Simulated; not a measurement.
**Elastic constants of MgSe (P6_3mc), step by step**

```
CELL_PARAMETERS angstrom
4.21950 0.00000 0.00000
-2.10975 3.65419 0.00000
0.00000 0.00000 6.78470
ATOMIC_POSITIONS crystal
Mg 0.66667 0.33333 0.49766
Mg 0.33333 0.66667 0.99766
Se 0.66667 0.33333 0.87734
Se 0.33333 0.66667 0.37734
```

Conventional cell: a = 4.219 Å, b = 4.219 Å, c = 6.785 Å, α = 90.00°, β = 90.00°, γ = 120.00°. Mg (atom 1) is surrounded by 4 Se at 2.57 to 2.58 Å. Se (atom 3) has 4 Mg at 2.57 to 2.58 Å as nearest neighbours.

Unless marked otherwise, the numbers come from PBEsol, all-electron LAPW, scalar-relativistic. k mesh 6×6×4, strains of ±0.008, fixed occupations, basis error target 1 meV/atom. The cell was relaxed by PAW under this functional. This phase needn't be the one found at ambient conditions.

The cell is hexagonal and carries a residual pressure of 0.00 GPa at this level. Each strain component that symmetry leaves independent is applied at ±0.008, the ions relax wherever a strain frees them, and the stress (tension positive, GPa) is read. Shears are engineering strains, γ = 2ε.

```json
{"strain": "xx", "size": "-0.008", "σxx": "-0.5659", "σyy": "-0.3377", "σzz": "-0.2657", "σyz": "0.0000", "σxz": "0.0000", "σxy": "0.0000"}
{"strain": "xx", "size": "+0.008", "σxx": "0.5369", "σyy": "0.3109", "σzz": "0.2975", "σyz": "0.0000", "σxz": "0.0000", "σxy": "0.0000"}
{"strain": "zz", "size": "-0.008", "σxx": "-0.2981", "σyy": "-0.2981", "σzz": "-0.5197", "σyz": "0.0000", "σxz": "0.0000", "σxy": "0.0000"}
{"strain": "zz", "size": "+0.008", "σxx": "0.2657", "σyy": "0.2657", "σzz": "0.5653", "σyz": "0.0000", "σxz": "0.0000", "σxy": "0.0000"}
{"strain": "yz", "size": "-0.008", "σxx": "-0.0076", "σyy": "-0.0055", "σzz": "0.0200", "σyz": "-0.1102", "σxz": "0.0000", "σxy": "0.0000"}
{"strain": "yz", "size": "+0.008", "σxx": "-0.0076", "σyy": "-0.0055", "σzz": "0.0200", "σyz": "0.1102", "σxz": "0.0000", "σxy": "0.0000"}
```

A central difference gives one constant, for example C11 ≈ (0.5369 − (-0.5659))/(0.016) = 68.9 GPa; the program then imposes the crystal's symmetry on the whole matrix.

(1) What are the independent elastic constants?

(2) Is the crystal stable against homogeneous strain?

(3) What moduli does a random aggregate of grains have?

(4) With the density of 3.279 g/cm³, how fast does sound travel, and what Debye temperature follows?

(5) How far do the constants move if PAW replaces LAPW in the same cell?

(6) How do the constants change if the ions are clamped to the homogeneous strain?

Answers

(1) C11 = 68.9, C12 = 40.5, C13 = 35.2, C33 = 67.8, C44 = 13.8 GPa.

(2) The least eigenvalue of the 6×6 matrix is 13.8 GPa, so yes.

(3) Voigt and Reuss bounds: B from 47.4 to 47.5 and G from 14.5 to 14.7 GPa; their means are B = 47.5 and G = 14.6 GPa. Then E = 9BG/(3B + G) = 39.7 GPa, ν = (3B − 2G)/(6B + 2G) = 0.361 and B/G = 3.25, on the ductile side of Pugh's 1.75 (a rule of thumb, made for metals; it doesn't predict ductility here).

(4) 

```csv
direction,slow (m/s),middle (m/s),fast (m/s)
x,2049,2080,4585
y,2049,2080,4585
z,2049,2049,4548
```

The mean of v⁻³ over directions and branches gives v_m = 2374 m/s and θ_D = (ħ/k_B) v_m (6π²n)^(1/3) = 238 K, n being atoms per volume. Young's modulus spans 38 to 45 GPa over directions, and the universal anisotropy index is 0.04.

(5) 

```tsv
constant	LAPW (GPa)	PAW (GPa)	difference
C11	68.9	68.8	-0.1
C12	40.5	40.6	0.1
C13	35.2	35.3	0.1
C33	67.8	67.7	-0.1
C44	13.8	13.7	-0.1
```

(6) Clamped values, with the change against relaxed ions: C11 = 94.7 (+25.7), C12 = 29.6 (-10.9), C13 = 19.6 (-15.7), C33 = 101.2 (+33.4), C44 = 20.7 (+7.0) GPa.

Caveats: constants at zero field, no piezoelectric stiffening; the frozen-core PAW files of the compared runs were fitted under PBE, their cores solved anew for this functional.

Run times: 3 timed runs behind this (PBEsol elastic-constant; inputs of 4 atoms) took 2.2 to 9.3 min of wall time each, on 2 threads of Arm Neoverse V2. Launch command: `dft run input.yaml --threads 2 --pin off --max-ram 5120MiB --backend cpu --events-out ev --progress --plain --runs-dir out`. The hosts were shared, and the program was a development build.
